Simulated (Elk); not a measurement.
## P: a sweep of one setting

```
P
1.0
    -1.69151    2.51517    1.85894
     1.69151   -2.51517    1.85894
     1.69151    2.51517   -1.85894
P
2
Direct
  0.80331 0.05331 0.75000
  0.19669 0.94669 0.25000
```

Atom numbers follow the list: P1, P2.

Structure from Materials Project entry mp-7245 (possibly hypothetical), not relaxed further.

Sphere radii of the base run: P 1.94 bohr.

All numbers below come from Elk 11.2.3 with local patches, DFT, PBE, all-electron APW+lo, Dirac cores, scalar-relativistic bands.

Settings: a Γ-centred 11×11×11 k mesh, Fermi–Dirac smearing of 0.0816 eV, R·Kmax = 8 on the mean sphere radius, lmax = 10, no spin polarisation; Elk's stock basis has no local orbital for empty d or f shells, so empty levels can lie too high; no run of a second program bears this one out, and levels, gaps and moments can depend on Elk's basis and start. One setting is then changed at a time.

| rgkmax | free energy less the base's (meV/atom) | Vzz P2 (10²¹ V/m²) | P1 1s below the Fermi level (eV) | charge in the sphere of P1 (e) | loops | basis size at Γ |
| --- | --- | --- | --- | --- | --- | --- |
| 8.0 (base) | 0.0 | -1.86 | 2079.60 | 12.551 | 16 | 269 |
| 4 | 1168 | -1.81 | 2080.60 | 12.450 | 14 | 37 |
| 5 | 179 | -1.84 | 2079.77 | 12.528 | 15 | 69 |

Run times: 3 timed runs behind this (inputs of 2 atoms) needed 32 s to 2.8 min of wall time each, on one thread of Arm Neoverse N1 (where recorded). Some hosts were shared with other jobs, which can slow a run.
